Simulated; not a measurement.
Input for the program (plane-wave DFT, PAW):

```yaml
crystal:
  lattice:
    - [3.3478573109, 0.0, 0.0]
    - [-1.6739286555, 2.8424798818, 0.0]
    - [0.0, 0.0, 32.6831869131]
  atoms:
    - { symbol: Se, position: [0.3333333333, 0.6666666667, 0.4487373072] }
    - { symbol: Mo, position: [0.0, 0.0, 0.4999882146] }
    - { symbol: Se, position: [0.3333333333, 0.6666666667, 0.5512411454] }
  periodic: [true, true, false]
basis:
  ecutwfc: 420
kpoints:
  mp_grid: { grid: [12, 12, 1] }
  band_path:
    path:
      - [0, 0, 0]
      - [0.5, 0, 0]
      - [0.3333333333333, 0.3333333333333, 0]
      - [0, 0, 0]
    npoints: 8
hamiltonian:
  xc: pbe
  dispersion: d3bj
scf:
  occupations: { method: gaussian, width: 0.02 }
output:
  forces: true
  stress: true
  eigenvalues: true
  write_density: true
  write_potential: true
  elf: true
  volumetric_format: npy
relax:
  adjacent_minimum: "off"
  f_tol: 0.01
  max_steps: 40
```

Launched with
```bash
dft run input.yaml --threads 4 --pin off --max-ram 10240MiB --backend cpu --events-out ev --progress --plain --runs-dir out
```

The calculation used DFT PBE+D3(BJ), scalar-relativistic, plane waves, PAW.

From the run's log, abridged (final results; tables in files aren't shown):

```
WARN: The input density's exchange-correlation potential varies sharply where the density is thin. Do not read a vacuum level from v_tot or v_xc, or from such a field of the output density. On a cell that repeats whose density bears no net charge and no dipole along the vacuum's axis use v_es (v_loc + v_h of the components); under efield.dipole_correction with no amplitude use v_es + v_field, which holds any external_charges[].barrier, or the levels of the report's work_function block, which leave it out; under a non-zero efield.amplitude the vacuum is tilted and has no level; on a cell that repeats and bears such a dipole with no correction it is tilted too, and efield.dipole_correction wit ...
SCF converged after 6 iterations
Free energy (F): -15897.244366 eV
Harris-Foulkes:  -15897.244366 eV  (|F-HF|=3.76e-8)
Internal energy: -15897.244366 eV  (E = F + TS)
E sigma→0 (E₀):  -15897.244366 eV
Fermi energy:    -4.598310 eV
--- Per-component energies (eV) ---
  E_band       = -1611.697035
  E_kinetic    = 678.554600
  E_local      = -135894.209857  (includes V_loc(G=0)·N_el)
  E_nonlocal   = -1047.948535
  E_hartree    = 67392.231242
  E_xc         = -392.371297
  E_vxc        = -425.996545  (∫ρ·V_xc dr)
  E_paw        = -7024.166184  (= ΣΔE_a)
  E_vpaw       = 293.463000  (= ΣTr[D̂ρ^β])
  E_aug_tail   = -0.001132  (compensation charges beyond the density's cutoff)
  E_ewald      = 60391.690385
  E_disp       = -1.023587  (pairwise vdW)
  E_smearing   =  0.000000  (= −TS)
--- Forces (eV/Å), atoms counted from 1 ---
  atom   1  Se     0.00000000     0.00018471    -0.00453177
  atom   2  Mo     0.00000000    -0.00038436     0.00000000
  atom   3  Se     0.00000000     0.00018471     0.00453177
--- 2D stress c σ (N/m, compression-positive) ---
       -2.125719       0.000000       0.000000
        0.000000      -0.481908       0.000000
        0.000000       0.000000       0.000000
  P = ½ c Tr σ = -1.3038 N/m
--- Band table (eV; the first three rows and the last of 43) ---
  k-point 0: bands = ["-66.1526", "-52.6946", "-52.6943", "-52.6943", "-52.6939", "-52.6532", "-52.6526", "-52.6523", "-52.6517", "-52.6368", "-52.6347", "-40.2969", "-40.1440", "-40.1158", "-19.5148", "-18.5012", "-10.7148", "-7.5697", "-7.3774", "-7.1411", "-6.5516", "-6.4259", "-5.5691", "-2.5264", "-2.4243", "-2.3169", "-2.1482", "-0.6642"]
  k-point 1: bands = ["-66.1511", "-52.6943", "-52.6942", "-52.6940", "-52.6940", "-52.6533", "-52.6527", "-52.6524", "-52.6517", "-52.6367", "-52.6345", "-40.2931", "-40.1482", "-40.1332", "-19.4196", "-18.4483", "-10.5978", "-7.6332", "-7.4744", "-7.4298", "-6.7144", "-6.2781", "-5.5951", "-2.7146", "-2.5641", "-2.4646", "-2.3770", "-0.4334"]
  k-point 2: bands = ["-66.1469", "-52.6941", "-52.6941", "-52.6935", "-52.6932", "-52.6533", "-52.6528", "-52.6528", "-52.6518", "-52.6364", "-52.6341", "-40.2828", "-40.1802", "-40.1595", "-19.1474", "-18.2970", "-10.2870", "-8.2535", "-7.9681", "-7.2086", "-7.0997", "-6.2978", "-5.7432", "-3.1804", "-3.0051", "-2.8087", "-2.0448", "-0.0172"]
  k-point 42: bands = ["-66.1318", "-52.6933", "-52.6927", "-52.6915", "-52.6914", "-52.6542", "-52.6534", "-52.6529", "-52.6525", "-52.6351", "-52.6327", "-40.3312", "-40.2435", "-40.2246", "-17.8354", "-17.6032", "-10.1681", "-9.8651", "-8.8401", "-8.4089", "-8.1567", "-6.9819", "-5.6948", "-3.5005", "-3.0213", "-2.6191", "-1.2156", "1.5383"]
--- Relaxed structure (3 steps of the walk, 2 accepted, 0 SCFs on fresh bases) ---
  F+E_penalty+E_count = -15897.24436587 eV   max|allowed force component| = 4.532e-3 eV/Å
  cell:  # Å, volume = 311.0203 Å³
    - [3.3478573109, 0.0, 0.0]
    - [-1.67392865, 2.84247988, 0.0]
    - [0.0, 0.0, 32.6831869131]
  atoms:
    - { symbol: Se, position: [0.33377967, 0.66755934, 0.44910067] }
    - { symbol: Mo, position: [-0.00089268, -0.00178536, 0.49998888] }
    - { symbol: Se, position: [0.33377967, 0.66755934, 0.55087710] }
```

The relaxation met its thresholds.

Time: 9.2 s on 4 threads of AMD EPYC 9R45 96-Core Processor (Zen 5) (shared host), peak memory 0.86 GiB.